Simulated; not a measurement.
# ZnNi3N (Pm-3m): convergence with ecutrho ratio

Aim: find how far ecutrho ratio must go before the results for ZnNi3N settle, at PBEsol. This setting moves, with any that are tied to it; all else stays.

Everything below comes from runs of the program. Logs are shortened: lines on timing, memory, paths and dates and some standing lists are left out, and cuts for length are marked.

## 1. Starting point

The structure is cubic, space group Pm-3m (No. 221). The conventional cell has a = 3.727 Å, b = 3.727 Å, c = 3.727 Å, α = 90.00°, β = 90.00°, γ = 90.00°. Zn (site symmetry m-3m) is surrounded by 12 Ni at 2.64 Å. Around Ni (site symmetry 4/mmm) lie 2 N at 1.86 Å. N (site symmetry m-3m) is surrounded by 6 Ni at 1.86 Å.

The cell comes from a database or a generator and needn't be the stable form of this composition.

## 2. With ecutrho ratio 4

The input, input.yaml:

```yaml
crystal:
  lattice:
    - [3.72701343, 0.0, 0.0]
    - [0.0, 3.72701343, 0.0]
    - [0.0, 0.0, 3.72701343]
  atoms:
    - { symbol: Zn, position: [0.0, 0.0, 0.0] }
    - { symbol: Ni, position: [0.5, 0.0, 0.5], spin: 1.0 }
    - { symbol: Ni, position: [0.5, 0.5, 0.0], spin: 1.0 }
    - { symbol: Ni, position: [0.0, 0.5, 0.5], spin: 1.0 }
    - { symbol: "N", position: [0.5, 0.5, 0.5] }
hamiltonian:
  xc: pbesol
  pseudopotentials: { kind: paw }
magnetization:
  spin_polarized: true
kpoints:
  mp_grid: { grid: [6, 6, 6] }
scf:
  occupations: { method: fermi_dirac, width: 0.1 }
output:
  forces: true
  stress: true
  eigenvalues: true
basis:
  ecutrho_ratio: 4
```

Potentials or basis: built-in PAW.

Started as:

```console
> dft run input.yaml --threads 2 --pin off --max-ram 5632MiB --backend cpu --events-out ev --progress --plain --runs-dir out
```

It took 5 s on 2 threads of Arm Neoverse V2, shared host; peak memory 0.42 GiB.

Results:

* Free energy: -21075.4251 eV
* Pressure: -2.7 GPa
* Band gap on the k mesh: none (metal or under the smearing width)
* Net moment: 0.00 μB per cell
* Absolute moment: 0.00 μB per cell

## 3. With ecutrho ratio 5

input.yaml: that of step 2 with these lines changed.

```diff
@@ -25,2 +25,2 @@
 basis:
-  ecutrho_ratio: 4
+  ecutrho_ratio: 5
```

Potentials or basis: built-in PAW.

Started as:

```console
> dft run input.yaml --threads 2 --pin off --max-ram 5632MiB --backend cpu --events-out ev --progress --plain --runs-dir out
```

Run time: 5 s. Hardware: 2 threads of Arm Neoverse V2, shared host; peak memory 0.43 GiB.

Results:

* Free energy: -21075.4251 eV
* Pressure: -2.7 GPa
* Band gap on the k mesh: none (metal or under the smearing width)
* Net moment: 0.00 μB per cell
* Absolute moment: 0.00 μB per cell

## 4. With ecutrho ratio 6

input.yaml: that of step 3 with these lines changed.

```diff
@@ -25,2 +25,2 @@
 basis:
-  ecutrho_ratio: 5
+  ecutrho_ratio: 6
```

Started as:

```console
> dft run input.yaml --threads 2 --pin off --max-ram 5632MiB --backend cpu --events-out ev --progress --plain --runs-dir out
```

Wall time 5 s (2 threads of Arm Neoverse V2, shared host); peak memory 0.44 GiB.

Results:

| Quantity | Value |
| --- | --- |
| Free energy | -21075.4251 eV |
| Pressure | -2.7 GPa |
| Band gap on the k mesh | none (metal or under the smearing width) |
| Net moment | 0.00 μB per cell |
| Absolute moment | 0.00 μB per cell |

## 5. With ecutrho ratio 8

input.yaml: that of step 4 with these lines changed.

```diff
@@ -25,2 +25,2 @@
 basis:
-  ecutrho_ratio: 6
+  ecutrho_ratio: 8
```

Started as:

```console
> dft run input.yaml --threads 2 --pin off --max-ram 5632MiB --backend cpu --events-out ev --progress --plain --runs-dir out
```

It took 5.2 s on 2 threads of Arm Neoverse V2, shared host; peak memory 0.46 GiB.

The run converged. Its results:

```yaml
Free_energy: -21075.4251 eV
Pressure: -2.7 GPa
Band_gap_on_the_k_mesh: none (metal or under the smearing width)
Net_moment: 0.00 μB per cell
Absolute_moment: 0.00 μB per cell
```

## 6. With ecutrho ratio 10

input.yaml: that of step 5 with these lines changed.

```diff
@@ -25,2 +25,2 @@
 basis:
-  ecutrho_ratio: 8
+  ecutrho_ratio: 10
```

Potentials or basis: built-in PAW.

Started as:

```console
> dft run input.yaml --threads 2 --pin off --max-ram 5632MiB --backend cpu --events-out ev --progress --plain --runs-dir out
```

It took 5.3 s on 2 threads of Arm Neoverse V2, shared host; peak memory 0.48 GiB.

The run converged. Its results:

```
Free energy            : -21075.4251 eV
Pressure               : -2.7 GPa
Band gap on the k mesh : none (metal or under the smearing width)
Net moment             : 0.00 μB per cell
Absolute moment        : 0.00 μB per cell
```

## 7. With ecutrho ratio 12

input.yaml: that of step 6 with these lines changed.

```diff
@@ -25,2 +25,2 @@
 basis:
-  ecutrho_ratio: 10
+  ecutrho_ratio: 12
```

Potentials or basis: built-in PAW.

Started as:

```console
> dft run input.yaml --threads 2 --pin off --max-ram 5632MiB --backend cpu --events-out ev --progress --plain --runs-dir out
```

Output:

```text
Warning: RAYON_NUM_THREADS=2 ignored (pool sized by the plan → 2); use --threads N
Engine: dft, aarch64-unknown-linux-gnu
Pseudopotentials: kind: paw
Pseudopotential: Zn, paw, valence charge 12, recommended cutoff 420 eV (normal), Zn.paw
Pseudopotential: Ni, paw, valence charge 18, recommended cutoff 420 eV (normal), Ni.paw
Pseudopotential: N, paw, valence charge 5, recommended cutoff 420 eV (normal), N.paw
Functional definition: PBEsol
  exchange = pbesol_x
  correlation = pbesol_c
Crystal: 5 atoms, lattice volume = 51.771 Å³
Basis set: ecut = 420 eV, 1021 PW (Γ), exchange–correlation on 90×90×90 points (8 copies of the dense FFT grid, shifted against one another)
Bands: 45, of which v1, the nominal top of the filled ones, is band 36 counted from 1 (35 counted from 0)
Symmetry: 48 space group operations
Space group: Pm-3m (ITA 221), of the structure as read, at distance tolerance 3.7e-5 Å
Magnetic group: BNS 221.92 (UNI 1594), of the structure as read, at distance tolerance 3.7e-5 Å
k-points: 20 of 216
Non-local potential: Zn, projectors of the file, l = 0: 2, l = 1: 2, l = 2: 3, l = 3: 1
Non-local potential: Ni, projectors of the file, l = 0: 3, l = 1: 2, l = 2: 3, l = 3: 1
Non-local potential: N, projectors of the file, l = 0: 2, l = 1: 2, l = 2: 1
PAW form: soft (Blöchl's): semilocal exchange-correlation on the pseudo side does not see the compensation charge
PAW frozen core: Zn, regenerated for the run's functional, and the local potential with it (the file was generated under x = pbe(κ = 0.804, μ = 0.2195149727645171), c = pbe(β = 0.06672455060314922))
PAW frozen core: Ni, regenerated for the run's functional, and the local potential with it (the file was generated under x = pbe(κ = 0.804, μ = 0.2195149727645171), c = pbe(β = 0.06672455060314922))
PAW frozen core: N, regenerated for the run's functional, and the local potential with it (the file was generated under x = pbe(κ = 0.804, μ = 0.2195149727645171), c = pbe(β = 0.06672455060314922))
PAW one-centre angular grid: Zn, 590 points (default); XC on 64 Gauss nodes
PAW one-centre angular grid: Ni, 590 points (default); XC on 64 Gauss nodes
PAW one-centre angular grid: N, 110 points (default); XC on 64 Gauss nodes
Initial density: superposition of atomic densities (chi_scale 0.1, normalization cell, long waves kept (reshape's long-wave potential 0.03 eV rms))
Starting moments: Σ|m| = 3 μB on 3 of 5 sites
Initial wavefunctions: pseudopotential atomic-orbital guess
Functional: x = pbesol(κ = 0.804, μ = 0.12345679012345678), c = pbesol(β = 0.046)
iter 1 solved again at ethr=1.37e-3 eV; its pass at ethr=3.10e-3 eV (dr2=9.73e-1 eV) is discarded
SCF iter   1: F=—  HF=-21070.404293 eV  |F-HF|=—  |Δ(HF+E_count)|=         —  Δρ=9.83e-2 (↑9.83e-2 ↓7.66e-2)  dr2=9.75e-1  dr2_m=2.94e0  M=0.759 μB ∫|m|=0.879 μB  β_m=0.30  ethr=1.37e-3  ⟨swp⟩=1.3  Hψ=8357  notcnv=0
Mixer restart at iter 1: flushing history
preconditioner: auto → Kerker (q_TF=auto, 2.876 Å⁻¹)  [metal: Δε(μ)=0.039 eV  Ē_g=10.272 eV  σ=0.100 eV  W_gap=0.10  n_scr=18 (ndim 8)  ℏωp=35.4 eV  f_vac=0.000  D(μ)=4.21/eV (n_scr^D=56)]
spin=Collinear: Kerker preconditioning applied to the charge; magnetization (m = ρ↑ − ρ↓) channel mixes plain (no charge-response kernel on spin).
SCF iter   2: F=—  HF=-21071.284893 eV  |F-HF|=—  |Δ(HF+E_count)|=   8.81e-1  Δρ=8.64e-2 (↑5.70e-2 ↓8.64e-2)  dr2=6.11e-1  dr2_m=2.11e0  M=0.503 μB ∫|m|=0.602 μB  β_m=0.65  ethr=1.37e-3  ⟨swp⟩=2.2  Hψ=2321  notcnv=0
[... 13 lines left out ...]
SCF converged after 12 iterations
Magnetization: -0.0000 μB (35.5000 up, 35.5000 down)
Absolute magnetization: 0.0000 μB (∫|ρ↑−ρ↓|, with the PAW one-centre terms)
Spin contamination: 0.0000 ħ² per cell (⟨S²⟩ above its minimum at these occupations)
Per-site moments (μB) at R_I (Å): [(1.3624708609871384e-7, 1.0871010438446127), (-1.6748770756510719e-6, 0.7686965199375), (-1.6748770755714415e-6, 0.7686965199375), (-1.6748770755659726e-6, 0.7686965199375), (-2.234276797433003e-6, 0.7686965199375)]
Free energy (F): -21075.425089 eV
Harris-Foulkes:  -21075.425089 eV  (|F-HF|=3.71e-10)
Internal energy: -21075.323325 eV  (E = F + TS)
E sigma→0 (E₀):  -21075.374207 eV
Entropy (-TS):   -0.101765 eV (-20.353 meV/atom)
Fermi energy:    16.248267 eV
--- Per-component energies (eV) ---
  E_band       = -821.622418
  E_kinetic    = 1115.254600
  E_local      = -12802.432771  (includes V_loc(G=0)·N_el)
  E_nonlocal   = 2580.134304
  E_hartree    = 5370.363489
  E_xc         = -449.317069
  E_vxc        = -457.471621  (∫ρ·V_xc dr)
  E_paw        = -6704.852562  (= ΣΔE_a)
  E_vpaw       = -1997.833389  (= ΣTr[D̂ρ^β])
  E_aug_tail   = 0.000046  (compensation charges beyond the density's cutoff)
  E_ewald      = -10185.890682
  E_core_change = 1.417320  (= ΣΔE_core)
  E_smearing   = -0.101765  (= −TS)
  E_closure    = -0.000000  (closes the sum)
  Σ components = -21075.425089   (vs F -21075.425089, Δ=0.00e0)
--- Forces (eV/Å), atoms counted from 1 ---
  atom   1  Zn    -0.00000000     0.00000000     0.00000000
  atom   2  Ni    -0.00000000    -0.00000000    -0.00000000
  atom   3  Ni     0.00000000    -0.00000000    -0.00000000
  atom   4  Ni     0.00000000    -0.00000000    -0.00000000
  atom   5  N      0.00000000     0.00000000     0.00000000
  max |Σ_I F_I| component: 1.18e-28 eV/Å
--- Stress (GPa, compression-positive) ---
       -2.726327       0.000000       0.000000
        0.000000      -2.726327       0.000000
        0.000000       0.000000      -2.726327
  P = ⅓ Tr σ = -2.7263 GPa (-27.263 kbar)
--- Band table (eV; the first three rows and the last of 40) ---
  k-point 0 ↑: bands = ["-86.8031", "-86.7862", "-86.7862", "-47.8205", "-47.8205", "-47.8205", "-47.1313", "-47.1313", "-47.1313", "-47.1220", "-47.1220", "-47.1220", "-1.4540", "8.2006", "8.8630", "8.8630", "9.0594", "9.0594", "9.0594", "10.8267", "10.8267", "10.8267", "12.7962", "12.7962", "12.7962", "13.4720", "13.4720", "14.4817", "14.4817", "14.9571", "14.9571", "14.9571", "15.5294", "15.5294", "15.5294", "15.7888", "17.7581", "19.8338", "19.8338", "19.8338", "22.3269", "22.3269", "26.8109", "28.3465", "28.3465"]
  k-point 1 ↑: bands = ["-86.8021", "-86.7872", "-86.7862", "-47.8201", "-47.8201", "-47.8199", "-47.1322", "-47.1309", "-47.1309", "-47.1228", "-47.1228", "-47.1222", "-1.3304", "8.2320", "8.8923", "8.9263", "9.0333", "9.0333", "9.0719", "10.2536", "10.7288", "10.7288", "12.8097", "12.9326", "12.9326", "13.2956", "13.6028", "14.4793", "14.6321", "14.8704", "14.8704", "14.9202", "15.5296", "15.5484", "15.5484", "15.6848", "17.9145", "18.9048", "20.1836", "20.1836", "22.4414", "23.6778", "27.0399", "27.3360", "27.3360"]
  k-point 2 ↑: bands = ["-86.7995", "-86.7898", "-86.7862", "-47.8195", "-47.8195", "-47.8189", "-47.1340", "-47.1295", "-47.1295", "-47.1248", "-47.1248", "-47.1225", "-1.0616", "7.7994", "8.9502", "8.9758", "8.9758", "9.0971", "9.1699", "10.0906", "10.5850", "10.5850", "12.4814", "12.8386", "13.1078", "13.1078", "13.9452", "14.4648", "14.4999", "14.7681", "14.7681", "14.8444", "15.4068", "15.5300", "15.6077", "15.6077", "18.1576", "18.3430", "20.9414", "20.9414", "22.8354", "25.1104", "25.6418", "25.8729", "25.8729"]
  k-point 19 ↓: bands = ["-86.7918", "-86.7918", "-86.7918", "-47.9005", "-47.7770", "-47.7770", "-47.1636", "-47.1636", "-47.1636", "-47.0935", "-47.0935", "-47.0935", "0.1812", "7.5940", "7.5940", "7.5940", "9.2670", "9.2670", "9.2670", "9.2727", "9.2727", "11.0962", "13.9008", "13.9008", "13.9008", "14.0192", "14.0192", "14.0192", "14.4665", "14.4665", "14.4665", "15.2050", "15.2050", "15.5730", "15.5730", "15.5730", "17.3497", "17.3497", "17.3497", "18.8022", "24.8012", "24.8012", "24.8012", "26.8816", "33.7579"]
```

It took 5.5 s on 2 threads of Arm Neoverse V2, shared host; peak memory 0.52 GiB.

Results:

- Free energy: -21075.4251 eV
- Pressure: -2.7 GPa
- Band gap on the k mesh: none (metal or under the smearing width)
- Net moment: 0.00 μB per cell
- Absolute moment: 0.00 μB per cell

## 8. Summary

```tsv
ecutrho ratio	energy less the tightest run, at zero smearing (meV/atom)	SCF cycles	CPU time (s)	peak memory (GiB)
4	0.00	12	9.5	0.42
5	0.00	12	9.5	0.43
6	0.00	12	9.6	0.44
8	0.00	12	9.9	0.46
10	0.00	12	10	0.48
12	0.00	12	10	0.52
```

Against the tightest run, the energy stays within 1 meV/atom from 4 on. The tightest run that finished is the yardstick and may itself not be fully converged.

Caveats: the PAW data sets come from PBE, with cores solved anew for the run's functional, which leaves a small shift of forces and pressure; the starting moments weren't kept.
